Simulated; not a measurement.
The system is FeO2.

```
Fe O
1.0
     1.49585    0.86363    4.92114
    -1.49585    0.86363    4.92114
     0.00000   -1.72726    4.92114
Fe O
1 2
Direct
  0.50000 0.50000 0.50000
  0.23208 0.23208 0.23208
  0.76792 0.76792 0.76792
```

The cell comes from a database or a generator and needn't be the stable form of this composition.

A run of the program on this cell left the log below. Logs are shortened: lines on timing, memory, paths and dates and some standing lists are left out, and cuts for length are marked.

```text
Warning: RAYON_NUM_THREADS=4 ignored (pool sized by the plan → 4); use --threads N
LAPW: plane waves up to 10.088 Å⁻¹, error target 2.0e-3 eV per atom; small_component_spin mean_spin; O in spheres of 0.894 Å, 8 of its electrons in bands, Dirac shells []; Fe in spheres of 1.085 Å, 16 of its electrons in bands, Dirac shells [] (how accurate: hamiltonian.pseudopotentials.lapw.basis_error, Limitations)
Engine: dft, aarch64-unknown-linux-gnu
Pseudopotentials: kind: all_electron
Pseudopotential: Fe, LAPW, valence charge 16, lapw/all_electron/scalar/gaussian/Fe, Koelling and Harmon's equation, gaussian nucleus
Pseudopotential: O, LAPW, valence charge 8, lapw/all_electron/scalar/gaussian/O, Koelling and Harmon's equation, gaussian nucleus
Functional definition: PBEsol
  exchange = pbesol_x
  correlation = pbesol_c
Crystal: 3 atoms, lattice volume = 38.145 Å³
Basis set: ecut = 387.7153396065494 eV, 669 PW (Γ), FFT grids on a1−a3, a2−a3, a3, exchange–correlation at level 2
Bands: 22, of which v1, the nominal top of the filled ones, is band 16 counted from 1 (15 counted from 0)
Symmetry: 12 space group operations
Space group: R-3m (ITA 166), of the structure as read, at distance tolerance 3.4e-5 Å
Magnetic group: BNS 166.97 (UNI 1327), of the structure as read, at distance tolerance 3.4e-5 Å
k-points: 116 of 1000
Non-local potential: Fe, projectors of the file, none
Non-local potential: O, projectors of the file, none
[... 22 lines left out ...]
SCF iter  13: F=—  HF=-38683.992068 eV  |F-HF|=—  |Δ(HF+E_count)|=   1.18e-6  Δρ=1.23e-5 (↑7.71e-6 ↓1.23e-5)  dr2=3.14e-7  dr2_m=6.43e-9  M=2.000 μB ∫|m|=2.056 μB  β_m=0.85  ethr=2.08e-9  ⟨swp⟩=3.0  Hψ=16507  notcnv=0
SCF iter  14: F=—  HF=-38683.992067 eV  |F-HF|=—  |Δ(HF+E_count)|=   1.05e-7  Δρ=3.51e-6 (↑5.05e-7 ↓3.51e-6)  dr2=7.76e-9  dr2_m=1.06e-9  M=2.000 μB ∫|m|=2.056 μB  β_m=0.92  ethr=9.81e-10  ⟨swp⟩=3.0  Hψ=15399  notcnv=0
SCF iter  15: F=-38683.992067 eV  HF=-38683.992067 eV  |F-HF|=5.60e-10  |Δ(HF+E_count)|=   1.81e-9  Δρ=6.11e-7 (↑3.03e-7 ↓6.11e-7)  dr2=2.49e-10  dr2_m=2.98e-11  M=2.000 μB ∫|m|=2.056 μB  ethr=2.42e-11  ⟨swp⟩=2.3  Hψ=14638  notcnv=0
SCF 1 converged in 15 iterations: F = -38683.992067 eV  dr2 = 2.49e-10
NSCF: frozen V_eff on 17 k-points
SCF converged after 15 iterations
Magnetization: 2.0000 μB (17.0000 up, 15.0000 down)
Absolute magnetization: 2.0557 μB (∫|ρ↑−ρ↓|)
Spin contamination: 0.0349 ħ² per cell (⟨S²⟩ above its minimum at these occupations)
Per-site moments (μB) at R_I (Å): [(1.884418543296844, 1.0850316887027367), (0.029078227024523784, 0.8939013055151203), (0.029078227024523784, 0.8939013055151203)]
Free energy (F): -38683.992067 eV
Harris-Foulkes:  -38683.992067 eV  (|F-HF|=5.60e-10)
Internal energy: -38683.956430 eV  (E = F + TS)
E sigma→0 (E₀):  -38683.974249 eV
Entropy (-TS):   -0.035637 eV (-11.879 meV/atom)
Fermi energy:    5.821627 eV
--- Per-component energies (eV) ---
  E_band       = -2456.183395
  E_kinetic    = 39130.891885
  E_xc         = -1933.705570
  E_electrostatic = -75881.142745  (all electrons and nuclei)
  E_smearing   = -0.035637  (= −TS)
  E_closure    = 0.000000  (closes the sum)
  E_atoms      = -38660.738610  (free atoms, spherical and without spin; not in F)
  Σ components = -38683.992067   (vs F -38683.992067, Δ=0.00e0)
  Basis errors (estimates in eV, not in F): energy 8.9e-4 per atom: plane waves 8.1e-4 (4.9e-4 summed), levels above the bands 3.1e-114, relativity 3.8e-8, radial functions 7.2e-5, core shells 2.5e-7; eigenvalues (radial functions only) 8.7e-6; not estimated: angular momenta, meshes, grids; target (lapw.basis_error) 2.0e-3; muffin-tin radii O 0.894 Å, Fe 1.085 Å
--- Forces (eV/Å), atoms counted from 1 ---
  atom   1  Fe     0.00000000     0.00000000     0.00000000
  atom   2  O      0.00000000     0.00000000    -1.63329841
  atom   3  O      0.00000000    -0.00000000     1.63329841
  max |Σ_I F_I| component: 2.22e-16 eV/Å
--- Stress (GPa, compression-positive) ---
      -30.195955       0.000000       0.000000
        0.000000     -30.195955      -0.000000
        0.000000      -0.000000     -13.453646
  P = ⅓ Tr σ = -24.6152 GPa (-246.152 kbar)
--- Band table (eV; the first three rows and the last of 232) ---
  k-point 0 ↑: bands = ["-498.6864", "-498.6864", "-83.1072", "-49.3397", "-49.3397", "-48.9926", "-13.3493", "-11.4528", "0.0941", "0.1675", "0.1675", "3.1996", "3.1996", "4.0724", "4.0724", "4.3332", "4.9354", "7.3907", "7.3907", "11.5361", "14.9620", "18.3537"]
  k-point 1 ↑: bands = ["-498.6864", "-498.6864", "-83.1067", "-49.3452", "-49.3410", "-48.9918", "-13.2489", "-11.4734", "0.1365", "0.2278", "0.2507", "2.8381", "2.9585", "3.9343", "4.2379", "4.4615", "4.9788", "7.1217", "7.3305", "11.9747", "15.3719", "18.3986"]
  k-point 2 ↑: bands = ["-498.6864", "-498.6864", "-83.1054", "-49.3594", "-49.3444", "-48.9897", "-12.9725", "-11.5317", "0.0926", "0.4731", "0.5753", "1.9912", "2.5809", "3.8119", "4.3673", "4.6067", "4.9283", "6.5758", "7.2269", "13.0768", "16.3355", "18.5278"]
  k-point 115 ↓: bands = ["-498.6589", "-498.6589", "-80.9484", "-47.2048", "-47.2048", "-46.9344", "-13.2040", "-11.4918", "0.8435", "0.8435", "1.1762", "3.5847", "4.0765", "4.0765", "5.3296", "5.3296", "6.7015", "8.3299", "8.3299", "13.6733", "13.8392", "18.2818"]
```

Write the input and the command behind it.

Band structure with PBEsol, collinear spin, ferromagnetic start. The files as run (others can give the same):

input.yaml
```yaml
crystal:
  lattice:
    - [1.4958539147, 0.8636316603, 4.9211385085]
    - [-1.4958539147, 0.8636316603, 4.9211385085]
    - [0.0, -1.7272633207, 4.9211385085]
  atoms:
    - { symbol: Fe, position: [0.5, 0.5, 0.5], spin: 3.0 }
    - { symbol: O, position: [0.232084, 0.232084, 0.232084] }
    - { symbol: O, position: [0.767916, 0.767916, 0.767916] }
kpoints:
  mp_grid: { grid: [10, 10, 10] }
  band_path:
    path:
      - [0.0, 0.0, 0.0]
      - [0.5, 0.0, 0.0]
      - [0.5, 0.1871988283, -0.1871988283]
    npoints: 8
scf:
  occupations: { method: fermi_dirac, width: 0.05 }
hamiltonian:
  xc: pbesol
  pseudopotentials: { kind: all_electron, lapw: { basis_error: 0.002 } }
magnetization:
  spin_polarized: true
output:
  forces: true
  stress: true
  eigenvalues: true
```

Potentials or basis: all-electron LAPW, scalar-relativistic.
Run with:
```console
$ dft run input.yaml --threads 4 --pin off --max-ram 12288MiB --backend cpu --events-out ev --progress --plain --runs-dir out
```

Caveat: a cell with one magnetic atom can't hold antiferromagnetic order, which such compounds often take; semilocal functionals often make such compounds metallic where correlation or magnetic order opens a gap, which also shifts bond lengths; forces of over 1 eV/Å show positions far from the minimum, so gaps and moduli don't describe the material at rest.

Run time: the PBEsol band structure behind this (3 atoms in its input) needed 34 s of wall time on 4 threads of Arm Neoverse V1, with a peak memory of 0.85 GiB. The host was shared, so the time is rough. The program was a development build.
